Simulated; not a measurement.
Starting structure of a cell relaxation (symmetry kept):

```
Ti Se S
1.0
     3.41664    0.00000    0.00000
    -1.70832    2.95890    0.00000
     0.00000    0.00000    5.74846
Ti Se S
1 1 1
Cartesian
  0.0000 1.9726 5.6610
  1.7083 0.9863 1.5361
  0.0000 0.0000 4.2999
```

Theory: DFT LDA, scalar-relativistic, plane waves, PAW.

Plane waves to 420 eV, a k mesh through Γ of 15×15×8 on the computed 3-atom cell and Gaussian smearing (0.10 eV); no spin polarisation.

Q: What does it relax to?

A: The volume decreases by 0.73 Å³/atom to 18.64 Å³/atom, and the energy falls by 7.1 meV/atom. Final structure:
```cif
data_structure
_symmetry_space_group_name_H-M 'P3m1'
_symmetry_Int_Tables_number 156
_cell_length_a 3.3725
_cell_length_b 3.3725
_cell_length_c 5.6772
_cell_angle_alpha 90.000
_cell_angle_beta 90.000
_cell_angle_gamma 120.000
_cell_volume 55.92
loop_
_atom_site_label
_atom_site_type_symbol
_atom_site_symmetry_multiplicity
_atom_site_Wyckoff_symbol
_atom_site_fract_x
_atom_site_fract_y
_atom_site_fract_z
_atom_site_occupancy
Ti1 Ti 1 b 0.33333 0.66667 0.98513 1
Se1 Se 1 c 0.66667 0.33333 0.26830 1
S1 S 1 a 0.00000 0.00000 0.74657 1
```

The cell holds layers, and where no dispersion correction was added their binding is poorly described.

The LDA cell relaxation behind this (3 atoms in its input) took 1.9 min on one thread (processor not recorded). The program was a development build.
